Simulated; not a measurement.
CrB2:

```xyz
3
Lattice="2.9700 0.0000 0.0000 -1.4850 2.5721 0.0000 0.0000 0.0000 3.0700" Properties=species:S:1:pos:R:3 pbc="T T T"
Cr    0.0000    0.0000    0.0000
B     1.4850    0.8574    1.5350
B     0.0000    1.7147    1.5350
```

Base run:

| Item | Value |
| --- | --- |
| Program | unnamed code |
| Functional | PBEsol |
| Potentials or basis | built-in PAW |
| Cutoff | 420 eV (not typed: the program's choice for these potentials) |
| k mesh | 10 × 10 × 9 |
| Occupations | fermi-dirac, width 0.05 eV |
| Spin | collinear spin, ferromagnetic start |
| Starting moments | [3.0, 0.0, 0.0] μB |
| Hubbard terms | Cr d U = 8 eV |

Its results: band gap on the k mesh none (metal or under the smearing width); pressure 36.2 GPa; net moment 3.25 μB per cell; site moments Cr +3.24; B -0.13 μB.

Task: The run is repeated on the same cell with these changes: hubbard terms from Cr d U = 8 eV to none; hubbard projectors from ortho-atomic (the default) to none. What comes out?

Result: Band gap on the k mesh none (metal or under the smearing width); pressure -11.3 GPa; net moment 1.15 μB per cell; site moments Cr +1.08; B -0.01 μB.

Caveats: a cell with one magnetic atom can't hold antiferromagnetic order, which such compounds often take; the PAW data sets come from PBE, with cores solved anew for the run's functional, which leaves a small shift of forces and pressure; the magnetic or orbital state may not be the lowest (some runs); the pressure on the cell as given is tens of GPa (some runs); the U is typed as a test and isn't derived for this compound (some runs).

Time and hardware: of two timed runs behind this (inputs of 3 atoms), the shorter needed 3.9 s of wall time and the longer 70 s, on 2 threads of Arm Neoverse V2. Among them: PBEsol single point, 3.9 s. Launch command: `dft run input.yaml --threads 2 --pin off --max-ram 5632MiB --backend cpu --events-out ev --progress --plain --runs-dir out`. The hosts were shared, so the times are rough. The program was a development build.
